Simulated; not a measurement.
## SiTe2 under changes of volume

One of the cells (29.516 Å³/atom); the others are scaled copies at fixed shape and fractional positions:

```
Te Si
1.0
     3.80047    0.00000    0.00000
    -1.90024    3.29130    0.00000
     0.00000    0.00000    7.07909
Te Si
2 1
Direct
  0.66667 0.33333 0.22659
  0.33333 0.66667 0.77341
  0.00000 0.00000 0.00000
```

The cell comes from a database or a generator and needn't be the stable form of this composition.

| Item | Value |
| --- | --- |
| Program | unnamed code |
| Functional | LDA |
| Potentials or basis | built-in PAW |
| Cutoff | 420 eV (not typed: the program's choice for these potentials) |
| k mesh | 8 × 8 × 4 |
| Occupations | fermi-dirac, width 0.05 eV |
| Spin | no spin polarisation |

```csv
volume (Å³/atom),energy over the lowest point (meV/atom),pressure (GPa),largest force (eV/Å)
27.745,?,?,?
28.336,0.00,-0.4,0.331
28.926,3.63,-1.5,0.158
29.516,11.26,-2.6,0.002
30.107,22.45,-3.5,0.149
30.697,36.82,-4.3,0.285
31.287,53.99,-5.0,0.410
```

What does the run at 27.745 Å³/atom give?

Energy over the lowest point 0.89 meV/atom; pressure 0.9 GPa; largest force 0.519 eV/Å.

Worked out: A Birch-Murnaghan fit of order 3 (a polynomial in V^(-2/3)) to the other rows has its minimum at 28.14 Å³/atom, just outside them, with B0 = V·E''(V) = 60 GPa and B' = 4.5 at fixed shape and positions, which overstates the stiffness. It gives 0.86 meV/atom at 27.745 Å³/atom, against the run's 0.89, and -dE/dV = 0.9 GPa, against 0.9.

Energies are extrapolated to zero smearing.

Caveats: the PAW data sets come from PBE, with cores solved anew for the run's functional, which leaves a small shift of forces and pressure.

Time and hardware: 7 timed runs behind this (LDA single point; inputs of 3 atoms) took 2.8 to 3.3 s of wall time each (median 3.2 s), on one thread of Intel Xeon at 2.3 GHz. Launch command: `dft run input.yaml --threads 1 --pin off --max-ram 3584MiB --backend cpu --events-out ev --progress --plain --runs-dir out`. The hosts were shared with other jobs. The program was a development build.
